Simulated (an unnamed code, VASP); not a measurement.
Two plane-wave programs on TaS2

```xyz
3
Lattice="3.3500 0.0000 0.0000 -1.6750 2.9012 0.0000 0.0000 0.0000 5.8600" Properties=species:S:1:pos:R:3 pbc="T T T"
Ta    0.0000    0.0000    0.0000
S     1.6750    0.9671    4.3950
S     0.0000    1.9341    1.4650
```

Alike in both runs: task single point; functional PBE; k mesh 9 × 9 × 5; occupations gaussian, width 0.025 eV; no spin polarisation.

|  | VASP | unnamed code |
| --- | --- | --- |
| version | VASP 6.6.1 | unnamed code |
| potentials or method | VASP PAW PBE potentials, release 64 (Ta_pv, S) | unnamed-code PAW |
| plane-wave cutoff (eV) | 520 | 420 |
| valence electrons in the cell | 23 | 25 |

|  | VASP | unnamed code | unnamed code less VASP |
| --- | --- | --- | --- |
| gap on the k mesh at the Fermi level (eV) | none | none | - |
| pressure (GPa) | 9.1 | 9.1 | 0.00 |
| largest component of the traceless stress (GPa) | 3.42 | 3.34 | -0.079 |
| rms of the force components (eV/Å) | 0.594 | 0.588 | -0.0060 |

Atom by atom the forces differ by 0.006 eV/Å (rms over components). A gap of «none» marks a metal or a gap that the smearing closes. The two sets of potentials don't hold the same shells in valence.

Caveats: this functional lacks dispersion, which binds the layers, so the pressure and a relaxed spacing across them are unreliable; forces of over 1 eV/Å show positions far from the minimum, so gaps and moduli don't describe the material at rest. The runs have no spin-orbit coupling, so splittings on Ta are missing.

Time and hardware:

- unnamed code: 3.8 s of wall time on 2 threads of an Intel Xeon at 2.5 GHz (Skylake/Cascade Lake), started by `dft run input.yaml --threads 2 --pin off --max-ram 5632MiB --backend cpu --events-out ev --progress --plain --runs-dir out`.

Each time is that of a single run on a shared host, so it is rough. A run may also have computed things that aren't shown. The unnamed code was a development build.
